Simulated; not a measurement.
# BiO: the effect of functional

Crystal: BiO.

```
Bi O
1.0
     2.01314    1.16229    3.14301
    -2.01314    1.16229    3.14301
     0.00000   -2.32458    3.14301
Bi O
1 1
Direct
  0.00727 0.00727 0.00727
  0.26773 0.26773 0.26773
```

The cell comes from a database or a generator and needn't be the stable form of this composition.

The cell isn't the ideal one: volume scaled by 1.02.

Alike in all runs:

| Item | Value |
| --- | --- |
| Program | unnamed code |
| Task | single point |
| Potentials or basis | all-electron LAPW, scalar-relativistic |
| Cutoff | 291 eV (chosen from the basis error) |
| Basis error allowed | 0.001 eV/atom |
| k mesh | 8 × 8 × 8 |
| Occupations | fermi-dirac, width 0.05 eV |
| Spin | no spin polarisation |

```csv
functional,pressure (GPa),largest force (eV/Å)
LDA,-6.4,0.05
PBEsol,?,?
r2SCAN,-3.4,0.01
```

Problem. What does the run with functional PBEsol give?

Solution. Pressure -4.3 GPa; largest force 0.04 eV/Å.

Caveats: an odd number of electrons without spin polarisation forces a metal; a magnetic or distorted state may lie lower.

Wall-clock times with 2 atoms in the input: LDA single point, 69 s; PBEsol single point, 77 s; r2SCAN single point, 88 s. They ran on one thread of Arm Neoverse N1. Each time covers all that its run computed. The hosts were shared with other jobs. The program was a development build.
